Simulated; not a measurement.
# Strain and the gap of HfSeS (P3m1)

A 3-atom cell of HfSeS (P3m1) from a materials database, relaxed with r2SCAN+rVV10 in a plane-wave code. The symmetry is P3m1 (No. 156, trigonal); conventional cell a = 3.690 Å, c = 6.049 Å, 23.78 Å³ an atom. Hf is surrounded by 3 S at 2.54 Å and 3 Se at 2.67 Å; Se is surrounded by 3 Hf at 2.67 Å; S is surrounded by 3 Hf at 2.54 Å.

The axes x, y and z are those of this cell:
```yaml
crystal:
  lattice:
    - [3.69017, 0.00000, 0.00000]
    - [-1.84508, 3.19578, 0.00000]
    - [0.00000, 0.00000, 6.04863]
  atoms:
    - { symbol: Hf, position: [0.66667, 0.33333, 0.98787] }
    - { symbol: Se, position: [0.00000, 0.00000, 0.25352] }
    - { symbol: S, position: [0.33333, 0.66667, 0.75861] }
```

Unstrained: The PBE gap is indirect, 0.702 eV (Γ to L), below the direct gap of 1.609 eV at Γ. The r2SCAN gap is indirect, 1.030 eV (Γ to L), below the direct gap of 1.931 eV at Γ. With HSE06 the valence top lies at Γ and the conduction bottom at L, 1.430 eV higher; the smallest vertical gap, at Γ, is 2.452 eV. Meshes: PBE 12×12×4, r2SCAN 12×12×4, HSE06 6×6×4. Strains are changes of length per length. After each strain the atoms were relaxed again with r2SCAN+rVV10 within the symmetry that the strain leaves, so tilts or polar shifts that break it weren't tested; points keep the names that they have in the unstrained zone. Calculated for a static, non-magnetic cell.

Changes of the least gap in eV (an overlap counts as a negative gap):

| strain | volume change (%) | space group | PBE | r2SCAN | HSE06 |
| --- | --- | --- | --- | --- | --- |
| isotropic -4.21 % on every length | -12.1 | P3m1 | -0.666 | -0.695 | -0.760 |

Isotropic -4.21 % on every length. HSE06: the gap goes from 1.430 to 0.670 eV (-0.760 eV); with r2SCAN the top three valence levels at Γ, grouped 2+1 from the top over 132 meV, become 2+1 over 199 meV. Stress change with PBE, compression positive: xx +8.88, yy +8.88, zz +4.51 GPa. For HSE06, dE_g/d ln V = 5.9 eV over this step.

No spin-orbit coupling is included; it can move band edges with weight on the heavy atoms by tenths of an eV.

The meshes of the hybrids are coarse, so their gaps aren't converged to the digits shown.

The splittings at Γ are without spin-orbit coupling, which regroups them where it is of like size or larger.

Wall times with 3 atoms in the input: PBE single point (2 runs), 5.3 to 6.2 s each; r2SCAN single point (2 runs), 11 to 17 s each; HSE06 single point (2 runs), 99 s to 1.8 min each. They ran on 4 threads of Arm Neoverse N1 or Arm Neoverse V1. Launch command of the longest: `dft run input.yaml --threads 4 --pin off --max-ram 3686MiB --backend cpu --events-out ev --progress --plain --runs-dir out`. This isn't a like-for-like benchmark. The hosts were shared with other jobs. The program was a development build.
